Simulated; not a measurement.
This script for an equation of state with a fit of La2O3, space group P-3m1 with the program, Python API holds a mistake.

`eos.py`:
```python
"""Equation of state of La2O3."""

import dft as az
import numpy as np

vectors0 = np.array([
    [3.93077788, 0.0, 0.0],
    [-1.96538894, 3.4041535, 0.0],
    [0.0, 0.0, 6.11195352],
])
sites = [
    ("La", (2 / 3, 1 / 3, 0.75376432)),
    ("La", (1 / 3, 2 / 3, 0.24623568)),
    ("O", (2 / 3, 1 / 3, 0.35410935)),
    ("O", (1 / 3, 2 / 3, 0.64589065)),
    ("O", (0.0, 0.0, 0.0)),
]


def build(cell):
    crystal = az.Crystal(lattice=az.Lattice.of(cell))
    for symbol, position in sites:
        crystal = crystal.atom(symbol, position)
    return crystal

# scale the volume, keep shape and fractions
volumes, energies = [], []
for scale in np.linspace(0.9, 1.1, 9):
    cell = vectors0 * scale ** (1 / 3)
    job = build(cell).calculation()
    job = job.functional("pbe")
    job = job.basis(420)
    job = job.occupations("Fixed")
    job = job.spin("collinear", total=35, lock="hard")
    job = job.scf(max_iterations=60)
    job = job.kpoints(6, 6, 4)
    data = job.run(threads=1, pin="off").report
    volumes.append(abs(np.linalg.det(cell)) / len(sites))
    energies.append(data["free_energy_ev"] / len(sites))
    print(f"V = {volumes[-1]:8.4f} A^3/atom  F = {energies[-1]:.5f} eV/atom")

# third-order Birch-Murnaghan: a cubic in V^(-2/3)
x = np.array(volumes) ** (-2 / 3)
poly = np.polynomial.Polynomial.fit(x, energies, 3).convert()
roots = poly.deriv().roots()
x0 = min((r.real for r in roots if abs(r.imag) < 1e-9 and poly.deriv(2)(r.real) > 0), key=lambda r: abs(r - x.mean()))
v0 = x0 ** -1.5
b0 = 4 / 9 * poly.deriv(2)(x0) * v0 ** (-7 / 3) * 160.21766
b1 = 4 + 2 / 3 * x0 * poly.deriv(3)(x0) / poly.deriv(2)(x0)
print(f"V0 = {v0:.4f} A^3/atom, B0 = {b0:.1f} GPa, dB/dP = {b1:.2f}")
```

```console
$ python eos.py
Traceback (most recent call last):
  File "eos.py", line 37, in <module>
    data = job.run(threads=1, pin="off").report
           ~~~~~~~^^^^^^^^^^^^^^^^^^^^^^
  ...
dft.RefusalError: inconsistent input (scf.occupations.method, magnetization.initial_magnetization): a σ = 0 step fill (method: fixed, or a smearing width below the step floor) with lock_magnetization: hard fills the spin channels independently at N_up = (N_el + M)/2 = 37.5 and N_down = (N_el − M)/2 = 2.5 (N_el = 40, M = 35) — both must be integers for a σ = 0 step fill; set magnetization.initial_magnetization to an even integer, or use a smearing method with a finite width, such as fermi_dirac
$ echo $?
1
```
(Library frames cut from the traceback.)

Why does it end like this?

The fault: an unphysical total moment is held. The change:

```diff
--- before
+++ after
@@ -33,3 +33,2 @@
     job = job.occupations("Fixed")
-    job = job.spin("collinear", total=35, lock="hard")
     job = job.scf(max_iterations=60)
```

The mended script runs so:

Output of `python eos.py`:
```text
V =  14.7211 A^3/atom  F = -2842.30844 eV/atom
V =  15.1300 A^3/atom  F = -2842.35236 eV/atom
V =  15.5389 A^3/atom  F = -2842.38318 eV/atom
V =  15.9479 A^3/atom  F = -2842.40261 eV/atom
V =  16.3568 A^3/atom  F = -2842.41206 eV/atom
V =  16.7657 A^3/atom  F = -2842.41272 eV/atom
V =  17.1746 A^3/atom  F = -2842.40561 eV/atom
V =  17.5835 A^3/atom  F = -2842.39181 eV/atom
V =  17.9925 A^3/atom  F = -2842.37213 eV/atom
V0 = 16.5914 A^3/atom, B0 = 129.1 GPa, dB/dP = 4.31
```

Caveats:
- Absolute energies stand on the zero of these potentials, so only differences at equal settings mean something.
- Shape and fractional positions are held along the curve, so the bulk modulus is an upper value where they are free to relax.
- This cell is a computed structure, which may not be the phase found in nature.
- Processor time in the engine: 17 s on 1 thread of Intel(R) Xeon(R) Processor @ 2.30GHz, with other jobs on the host, peak memory 0.54 GiB.
